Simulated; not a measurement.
**Energy landscape near a YPt3 structure**

All numbers below come from DFT PBE, scalar-relativistic, plane waves, PAW.

Settings: cutoff 420 eV, Γ-centred mesh 10×10×10 on the computed 4-atom cell, Gaussian smearing of 0.10 eV; no spin polarisation.

Reference cell:

```
CELL_PARAMETERS angstrom
4.07610 0.00000 0.00000
0.00000 4.07610 0.00000
0.00000 0.00000 4.07610
ATOMIC_POSITIONS crystal
Y 0.00000 0.00000 0.00000
Pt 0.00000 0.50000 0.50000
Pt 0.50000 0.00000 0.50000
Pt 0.50000 0.50000 0.00000
```

Each variant moves atoms of this cell by the vectors given, if any (Å), and then applies a symmetric strain (tensor components, Cartesian axes). The reference cell isn't relaxed at this level. Energies are per atom at zero smearing, counted from the lowest variant. Pressure is positive in compression.

1. strain (xx yy zz yz xz xy, %) -3.72 -3.72 -3.72 0.00 0.00 0.00
2. strain (xx yy zz yz xz xy, %) -0.72 -0.72 -0.72 0.00 0.00 0.00
3. strain (xx yy zz yz xz xy, %) -1.11 -1.11 -1.11 0.00 0.00 0.00
4. strain (xx yy zz yz xz xy, %) -0.65 -0.65 -0.65 0.00 0.00 0.00
5. strain (xx yy zz yz xz xy, %) 4.12 4.12 4.12 0.00 0.00 0.00
6. strain (xx yy zz yz xz xy, %) 0.82 1.12 0.74 0.17 -0.74 -1.00; moves: Y1 (-0.192, -0.112, 0.012); Pt2 (0.089, 0.098, -0.009); Pt3 (0.099, 0.257, 0.153); Pt4 (0.003, -0.243, -0.156)

```json
{"variant": "1", "ΔE (meV/atom)": "207.1", "P (GPa)": "36.41", "largest force (eV/Å)": "0.00", "space group": "Pm-3m"}
{"variant": "2", "ΔE (meV/atom)": "2.4", "P (GPa)": "10.81", "largest force (eV/Å)": "0.00", "space group": "Pm-3m"}
{"variant": "3", "ΔE (meV/atom)": "16.9", "P (GPa)": "13.50", "largest force (eV/Å)": "0.00", "space group": "Pm-3m"}
{"variant": "4", "ΔE (meV/atom)": "0.0", "P (GPa)": "10.33", "largest force (eV/Å)": "0.00", "space group": "Pm-3m"}
{"variant": "5", "ΔE (meV/atom)": "37.6", "P (GPa)": "-11.88", "largest force (eV/Å)": "0.00", "space group": "Pm-3m"}
{"variant": "6", "ΔE (meV/atom)": "400.3", "P (GPa)": "16.82", "largest force (eV/Å)": "6.59", "space group": "P1"}
```

Spin–orbit coupling is left out, which can shift energies with elements as heavy as these.

Cost: 6 timed runs behind this (PBE single point; inputs of 4 atoms) took 2.2 to 34 s of wall time each (median 2.6 s), on one thread (processor not recorded). Launch command: `dft run input.yaml --threads 1 --pin off --max-ram 1331MiB --backend cpu --events-out ev --progress --plain --runs-dir out`. The program was a development build.
